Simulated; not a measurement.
A 20-atom cell of BaZrSe3 (Pnma) from a materials database, relaxed with r2SCAN. It is orthorhombic, Pnma (No. 62); conventional cell a = 9.163 Å, b = 4.055 Å, c = 15.029 Å, 27.92 Å³ an atom. Around Ba lie 9 Se at 3.32–3.93 Å; around Zr lie 6 Se at 2.58–2.78 Å; around Se lie 2 Zr at 2.72 Å and 3 Ba at 3.39–3.46 Å; around Se lie 3 Zr at 2.74–2.78 Å and 2 Ba at 3.40–3.93 Å; around Se lie 1 Zr at 2.58 Å and 4 Ba at 3.32 Å.

```
Ba Zr Se
1.0
     9.16329    0.00000    0.00000
     0.00000    4.05496    0.00000
     0.00000    0.00000   15.02857
Ba Zr Se
4 4 12
Direct
  0.06397 0.75000 0.67479
  0.93603 0.25000 0.32521
  0.56397 0.75000 0.82521
  0.43603 0.25000 0.17479
  0.16415 0.25000 0.94103
  0.83585 0.75000 0.05897
  0.66415 0.25000 0.55897
  0.33585 0.75000 0.44103
  0.33126 0.75000 0.00610
  0.66874 0.25000 0.99390
  0.83126 0.75000 0.49390
  0.16874 0.25000 0.50610
  0.02280 0.25000 0.10496
  0.97720 0.75000 0.89504
  0.52280 0.25000 0.39504
  0.47720 0.75000 0.60496
  0.28474 0.25000 0.78623
  0.71526 0.75000 0.21377
  0.78474 0.25000 0.71377
  0.21526 0.75000 0.28623
```

4 runs of a plane-wave code on this cell differ in the functional (and in the settings that go with it). Levels are in eV from each run's valence top; v1 is the last filled band, c1 the first empty one.

Run A, mean stress 0.0 GPa (compression positive):

| point | v2 | v1 | c1 | c2 |
| --- | --- | --- | --- | --- |
| Γ | -0.20 | 0.00 | 0.65 | 0.90 |
| X | -0.70 | -0.70 | 1.00 | 1.00 |
| S | -1.28 | -1.28 | 1.57 | 1.57 |
| Y | -1.13 | -1.13 | 1.37 | 1.37 |
| Z | -0.10 | -0.10 | 0.76 | 0.76 |
| U | -0.57 | -0.57 | 1.01 | 1.01 |

Run B, mean stress +0.4 GPa (compression positive):

| point | v2 | v1 | c1 | c2 |
| --- | --- | --- | --- | --- |
| Γ | -0.20 | 0.00 | 0.37 | 0.63 |
| X | -0.68 | -0.68 | 0.70 | 0.70 |
| S | -1.26 | -1.26 | 1.27 | 1.27 |
| Y | -1.07 | -1.07 | 1.08 | 1.08 |
| Z | -0.10 | -0.10 | 0.47 | 0.47 |
| U | -0.54 | -0.54 | 0.72 | 0.72 |

Run C, mean stress -0.5 GPa (compression positive):

| point | v2 | v1 | c1 | c2 |
| --- | --- | --- | --- | --- |
| Γ | -0.22 | 0.00 | 1.01 | 1.28 |
| X | -0.76 | -0.76 | 1.40 | 1.40 |
| S | -1.40 | -1.40 | 2.00 | 2.00 |
| Y | -1.24 | -1.24 | 1.78 | 1.78 |
| Z | -0.11 | -0.11 | 1.13 | 1.13 |
| U | -0.62 | -0.62 | 1.42 | 1.42 |

Run D, mean stress -0.5 GPa (compression positive):

| point | v2 | v1 | c1 | c2 |
| --- | --- | --- | --- | --- |
| Γ | -0.23 | 0.00 | 1.66 | 1.95 |
| X | -0.77 | -0.77 | 2.07 | 2.07 |
| S | -1.44 | -1.44 | 2.67 | 2.67 |
| Y | -1.26 | -1.26 | 2.45 | 2.45 |
| Z | -0.12 | -0.12 | 1.79 | 1.79 |
| U | -0.63 | -0.63 | 2.09 | 2.09 |

Task: Match the runs to PBE, r2SCAN, HSE06, PBE0.

Result: A is r2SCAN, B is PBE, C is HSE06, D is PBE0. In order of the gap: PBE 0.37, r2SCAN 0.65, HSE06 1.01, PBE0 1.66 eV. The stress vanishes for r2SCAN, which relaxed the cell.

No spin polarisation and no zero-point or thermal motion.

Spin-orbit coupling is left out.

The stress of a hybrid is loosely converged in these runs.

The meshes of the hybrids are coarse, so their gaps aren't converged to the digits shown.

Wall time of the runs with 20 atoms in the input: PBE band structure, 15 s; r2SCAN single point, 16 s; PBE relaxation, 25 s; r2SCAN relaxation, 27 s; PBE0 single point, 4.8 min; HSE06 single point, 4.9 min. They ran on one NVIDIA H100 GPU, with 2 threads of AMD EPYC 7R13 (Zen 3). Each time covers all that its run computed. The hosts were shared, and the program was a development build.
